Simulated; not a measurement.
NiPt:

```
Pt Ni
1.0
     1.35360    0.78150    4.22965
    -1.35360    0.78150    4.22965
     0.00000   -1.56300    4.22965
Pt Ni
1 1
Direct
  0.50000 0.50000 0.50000
  0.00000 0.00000 0.00000
```

The cell comes from a database or a generator and needn't be the stable form of this composition.

Base run:

| Property | Result |
| --- | --- |
| Program | unnamed code |
| Functional | PBEsol |
| Potentials or basis | all-electron LAPW, scalar-relativistic |
| Cutoff | 289 eV (chosen from the basis error) |
| Basis error allowed | 0.001 eV/atom |
| k mesh | 11 × 11 × 11 |
| Occupations | fermi-dirac, width 0.05 eV |
| Spin | collinear spin, ferromagnetic start |
| Starting moments | [0.0, 1.0] μB |

Its results: pressure -7.2 GPa; net moment 1.03 μB per cell; site moments Pt +0.25; Ni +0.82 μB.

Problem. The run is repeated on the same cell with these changes: functional from PBEsol to LDA. What comes out?

Solution. Pressure -13.3 GPa; net moment 1.00 μB per cell; site moments Pt +0.24; Ni +0.78 μB.

LDA binds more tightly than PBEsol, so the same cell stands under less pressure.

Wall-clock times with 2 atoms in the input: LDA band structure, 84 s; PBEsol band structure, 88 s. They ran on 2 threads of Arm Neoverse V1. Each time covers all that its run computed. The hosts were shared, and the program was a development build.
